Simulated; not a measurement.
**ZnSe: what symmetry allows forces and stress to be**

```yaml
crystal:
  lattice:
    - [4.10770, 0.00000, 0.00000]
    - [0.00000, 4.10770, 0.00000]
    - [0.00000, 0.00000, 6.07035]
  atoms:
    - { symbol: Zn, position: [0.00000, 0.00000, 0.00000] }
    - { symbol: Zn, position: [0.50000, 0.50000, 0.00000] }
    - { symbol: Se, position: [0.00000, 0.50000, 0.24628] }
    - { symbol: Se, position: [0.51096, 0.00000, 0.75372] }
```

The calculation used DFT PBE, scalar-relativistic, plane waves, PAW.

Plane waves to 420 eV, a k mesh through Γ of 8×8×6 on the computed 4-atom cell and Gaussian smearing (0.02 eV); no spin polarisation.

This distorted cell has space group Pm, with 2 operations.

Problem. Without a calculation: in which directions can each atom feel a force?

Solution. A force must be left unchanged by every operation that keeps its atom in place, so it lies in the space that those operations leave fixed. Atoms that the group maps onto each other feel forces of one size.
```
atom site symmetry operations at the site equivalent to atom allowed force (Cartesian)
 Zn1              m                       2                   1  in the plane normal to (0.00, 1.00, 0.00)
 Zn2              m                       2                   2  in the plane normal to (0.00, 1.00, 0.00)
 Se3              m                       2                   3  in the plane normal to (0.00, 1.00, 0.00)
 Se4              m                       2                   4  in the plane normal to (0.00, 1.00, 0.00)
```

That leaves 8 independent force components of 12, tied by 2 conditions that the forces sum to zero, so 6 remain. A relaxation in this cell that keeps the symmetry moves the atoms in these directions alone.

Problem. And the stress tensor?

Solution. It must be invariant under the point group, which leaves 4 independent components: yz, xy vanish.

Problem. Do the computed values obey this?

Solution. Yes. Forces (eV/Å):
```
Zn1  0.126  0.000  0.013
Zn2 -0.014  0.000 -0.002
Se3  0.036  0.000 -0.087
Se4 -0.147  0.000  0.077
```

Stress (GPa, compression positive, xx yy zz yz xz xy): -0.15 -0.20 -0.13 0.00 0.42 0.00. The program imposes the same operations on density, forces and stress, so this confirms the analysis and is no independent test of the calculation.

The cell holds layers, and where no dispersion correction was added their binding is poorly described.

This form isn't the usual stable structure of the compound.

Cost: the PBE single point behind this (4 atoms in its input) took 65 s of wall time on one thread (processor not recorded). Launch command: `dft run input.yaml --threads 1 --pin off --max-ram 1331MiB --backend cpu --events-out ev --progress --plain --runs-dir out`. The program was a development build.
